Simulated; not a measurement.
Theory: DFT PBEsol, scalar-relativistic, plane waves, PAW. Settings: cutoff 420 eV, Γ-centred meshes no coarser than 0.19 Å⁻¹ for metals and 0.3 Å⁻¹ for insulators (2π included), Gaussian smearing.

Temperature and zero-point effects are left out. Only the structures computed here compete, so a lower one can exist. For metals, differences of a few meV/atom aren't resolved. No run is spin-polarised.

21 distinct structures were compared, and only named types are asked about.

Q: Which is lower for Si, the alpha-gallium or the simple cubic structure, and by how much?

A: The simple cubic structure, by 22 meV/atom. It takes 15.9 Å³/atom against 16.5.

Q: Which is lower for Si, the simple cubic or the diamond structure, and by how much?

A: The diamond structure, by 262 meV/atom. It takes 20.0 Å³/atom against 15.9.

Q: Which is lower for Si, the diamond or the beta-tin structure, and by how much?

A: The diamond structure, by 185 meV/atom. It takes 20.0 Å³/atom against 15.0.

Cost: 63 of the runs behind this (PBEsol cell relaxation) took 0.43 s to 4.6 min of wall time each (median 4 s), on 1 to 8 threads of various AMD EPYC, Arm Neoverse and Intel Xeon processors (where recorded). Some hosts were shared, so the times are rough. The program was a development build.
